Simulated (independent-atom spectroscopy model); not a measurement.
X-ray fluorescence of HoNiC₂

Material: HoNiC₂, density 8.636 g/cm³ (from a cell in the Crystallography Open Database). Calculated with the Sherman equation for a thick sample under monochromatic light: primary fluorescence only, ideal detector. Only a fixed set of main lines is modelled (Kα, Kβ; from Sc Lℓ, Lη, Lα, Lβ1-4,6,15, Lγ1-3; from Gd Mα and Mβ, which are rough), and Siegbahn partners within 80 eV are merged at their weighted mean. Lines under 1 keV or 0.3 % are left out.

Input settings:

```yaml
task: "xrf"
elements: ["Ho", "Ni", "C"]
counts: [1, 1, 2]
density: 8.636   # g/cm^3
photon_energy: 40.0   # keV
incidence_angle: 60   # deg
take_off_angle: 40   # deg
```

Conditions: 40 keV photons, incidence 60°, take-off 40° from the surface.

| energy (keV) | assignment | relative intensity | depth (μm) |
| --- | --- | --- | --- |
| 1.348 | Ho Mα1,2 | 0.54 | 0.31 |
| 5.943 | Ho Lℓ | 2.0 | 3.5 |
| 6.716 | Ho Lα1,2 | 62.2 | 4.8 |
| 6.790 | Ho Lη | 1.1 | 4.9 |
| 7.471 | Ho Lβ4 | 18.5 | 6.2 |
| 7.472 | Ni Kα1,2 | 100.0 | 6.2 |
| 7.526 | Ho Lβ1 | 55.2 | 6.3 |
| 7.635 | Ho Lβ6 | 0.86 | 6.5 |
| 7.653 | Ho Lβ3 | 27.0 | 6.6 |
| 7.910 | Ho Lβ2,15 | 15.8 | 7.1 |
| 8.265 | Ni Kβ1,3 | 7.3 | 3.4 |
| 8.757 | Ho Lγ1 | 4.6 | 3.0 |
| 9.072 | Ho Lγ2,3 | 4.4 | 2.6 |

The depth is the 1/e sampling depth of each line in this geometry.

No peak is listed for C: its lines are not excited, lie outside the range or fall under the cut.
